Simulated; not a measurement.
**BCl₃ on several surfaces: where does it stick?**

Plane-wave DFT, PBE+D3(BJ), scalar-relativistic PAW potentials, cutoff 420 eV, no spin-orbit coupling; no spin polarisation. One BCl₃ on the relaxed slab of each surface, relaxed from 2 to 3 starts; the lowest end is kept. E_ads counts from the clean slab and the free molecule, negative is bound, no zero-point or thermal terms.

```tsv
surface	area per molecule (Å²)	slab thickness (Å)
HfO₂ (Fm-3m)(110), top plane HfO2	73	5.4
Al (Fm-3m)(100), top plane Al	32	6.0
MoS₂ (R3m)(001), top plane S	34	3.1
```

**Question.** Order the surfaces by binding, and say what becomes of the molecule.

**Answer.**
```csv
surface,E_ads (eV),ends as,lowest atom over the slab (Å)
"HfO₂ (Fm-3m)(110), top plane HfO2",-3.25,one piece,1.37
"MoS₂ (R3m)(001), top plane S",-0.54,one piece,3.32
"Al (Fm-3m)(100), top plane Al",-0.34,one piece,3.60
```

**Question.** What does that mean for selective growth or etching at 400 K?

**Answer.** Where it stays in one piece the residence time is τ = 10⁻¹³ s × exp(−E_ads/k_BT): HfO₂ (Fm-3m)(110), top plane HfO2 10^28 s, MoS₂ (R3m)(001), top plane S 10^-6 s, Al (Fm-3m)(100), top plane Al 10^-9 s. Times of over a second mean that it doesn't desorb within a process step: it stays, reacts or is displaced. The spread of 2.91 eV between the strongest and the weakest surface is 84 k_BT, which favours HfO₂ (Fm-3m)(110), top plane HfO2. Selectivity in a process also hangs on barriers, coverage, defects and the groups that really cover the surface; few starts were tried, so lower ends can exist.

Spin-orbit coupling, left out, matters for the members with heavy elements. Spin was left out for Al (Fm-3m)(100), top plane Al, where a magnetic state may lie lower. Slabs are thin, meshes coarse (errors of a tenth or two of an eV), and their faces ideal or simply closed, not reconstructed as in a reactor.

Cost: about 320 core-minutes for the runs cited, on Intel Xeon 6975P-C (Granite Rapids), Arm Neoverse V1 (shared hosts).